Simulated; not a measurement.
Superlattices of relaxed bulk Ag (Fm-3m, 17.83 Å³/atom, gap on the mesh 0.00 eV) and Pd in the same structure; m/n counts planes of the exchanged element, first for Ag. Cell and atoms are relaxed, and the formation energy counts from both relaxed end members.

Level of theory: DFT PBE, scalar-relativistic, plane waves, PAW.

Settings: cutoff 420 eV, Γ-centred mesh 12×12×4 on the computed 6-atom cell, Gaussian smearing of 0.10 eV; no spin polarisation.

Start (2/4 along [001]):

```yaml
crystal:
  lattice:
    - [2.83589, 0.00000, 0.00000]
    - [0.00000, 2.83589, 0.00000]
    - [0.00000, 0.00000, 12.03167]
  atoms:
    - { symbol: Ag, position: [0.00000, 0.00000, 0.00000] }
    - { symbol: Ag, position: [0.50000, 0.50000, 0.16667] }
    - { symbol: Pd, position: [0.00000, 0.00000, 0.33333] }
    - { symbol: Pd, position: [0.50000, 0.50000, 0.50000] }
    - { symbol: Pd, position: [0.00000, 0.00000, 0.66667] }
    - { symbol: Pd, position: [0.50000, 0.50000, 0.83333] }
```

Problem. Give the relaxed structure and its energy.

Solution. The free energy falls by 12 meV/atom.

* formation energy (meV/atom): -19.7
* volume (Å³/atom): 16.07
* gap on the mesh (eV): 0

Relaxed structure:
```xyz
6
Lattice="2.8181 0.0000 0.0000 0.0000 2.8181 0.0000 0.0000 0.0000 12.1437" Properties=species:S:1:pos:R:3 pbc="T T T"
Ag    0.0000    0.0000   -0.0731
Ag    1.4091    1.4091    2.0970
Pd    0.0000    0.0000    4.1500
Pd    1.4091    1.4091    6.1080
Pd    0.0000    0.0000    8.0596
Pd    1.4091    1.4091   10.0176
```

Small energy differences in metals hang on the k mesh (about 10 mJ/m² or 1 to 2 meV/atom on the mesh of the relaxation).

Time: 36 s on 2 threads of AMD EPYC 9R45 96-Core Processor (Zen 5) (shared host), peak memory 0.74 GiB.